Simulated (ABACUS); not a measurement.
Wanted: the native input for an ABACUS 3.10.1 run.

```
Task                                          : single point
Functional                                    : PBE
Potentials or basis                           : PseudoDojo NC SR 0.4.1 PBE standard
Cutoff                                        : 1225 eV
Density cutoff                                : 4898 eV
Basis                                         : plane waves
k mesh                                        : 9 × 9 × 7
Occupations                                   : fermi-dirac, width 0.05 eV
Spin                                          : collinear spin, ferromagnetic start
Starting moments                              : [3.0, 3.0, 0.0, 0.0, 0.0, 0.0, 0.0, 0.0] μB
Radial cutoff of the potentials (pseudo_rcut) : 10 bohr
SCF threshold on the density                  : 1e-08
Max SCF steps                                 : 100
Eigensolver                                   : dav
Mixing                                        : broyden
Mixing share                                  : 0.4
Symmetry key                                  : 1
```

FeHO2:

```xyz
8
Lattice="1.5300 -6.2550 0.0000 1.5300 6.2550 0.0000 0.0000 0.0000 3.8700" Properties=species:S:1:pos:R:3 pbc="T T T"
Fe    1.5300    2.1892    2.9025
Fe    1.5300   -2.1892    0.9675
O     1.5300   -5.3167    2.9025
O     1.5300    5.3167    0.9675
O     1.5300   -2.5771    2.9025
O     1.5300    2.5771    0.9675
H     0.0000    0.0000    1.9350
H     0.0000    0.0000    0.0000
```

Measurements of this composition are mostly on another form, of space group No. 62.

The input as run:

INPUT

```
INPUT_PARAMETERS
suffix              FeHO2
calculation         scf
basis_type          pw
pseudo_dir          ./
symmetry            1
dft_functional      pbe
ecutwfc             90
pseudo_rcut         10
nspin               2
nbands              38
ks_solver           dav
smearing_method     fd
smearing_sigma      0.00367493
scf_thr             1e-08
scf_nmax            100
mixing_type         broyden
mixing_beta         0.4
cal_force           1
cal_stress          1
kpar                4
```

STRU

```
ATOMIC_SPECIES
Fe 55.8450 Fe.upf
O 15.9990 O.upf
H 1.0080 H.upf

LATTICE_CONSTANT
1.8897261246

LATTICE_VECTORS
1.5300000000 -6.2550000000 0.0000000000
1.5300000000 6.2550000000 0.0000000000
0.0000000000 0.0000000000 3.8700000000

ATOMIC_POSITIONS
Direct

Fe
0.0
2
0.3250000000 0.6750000000 0.7500000000 1 1 1 mag 3
0.6750000000 0.3250000000 0.2500000000 1 1 1 mag 3

O
0.0
4
0.9250000000 0.0750000000 0.7500000000 1 1 1 mag 0
0.0750000000 0.9250000000 0.2500000000 1 1 1 mag 0
0.7060000000 0.2940000000 0.7500000000 1 1 1 mag 0
0.2940000000 0.7060000000 0.2500000000 1 1 1 mag 0

H
0.0
2
0.0000000000 0.0000000000 0.5000000000 1 1 1 mag 0
0.0000000000 0.0000000000 0.0000000000 1 1 1 mag 0
```

KPT

```
K_POINTS
0
Gamma
9 9 7 0 0 0
```

Potentials or basis: PseudoDojo NC SR 0.4.1 PBE standard, plane waves.

Command:

```sh
$ OMP_NUM_THREADS=1 mpirun -np 4 abacus > log
```

Results of the run:

| Item | Value |
| --- | --- |
| Pressure | -3.3 GPa |
| Largest force | 3.664 eV/Å |
| Band gap on the k mesh | none (metal or under the smearing width) |
| Net moment | 9.28 μB per cell |
| Absolute moment | 9.29 μB per cell |

Caveat: semilocal functionals often make such compounds metallic where correlation or magnetic order opens a gap, which also shifts bond lengths; only a ferromagnetic start was run, and an antiferromagnetic order may lie lower in energy; forces of over 1 eV/Å show positions far from the minimum, so gaps and moduli don't describe the material at rest.

Run time: 13 min on 4 MPI ranks on Intel(R) Xeon(R) Platinum 8259CL CPU @ 2.50GHz (Skylake/Cascade Lake), with other jobs on the host, peak memory 1.7 GiB a rank.
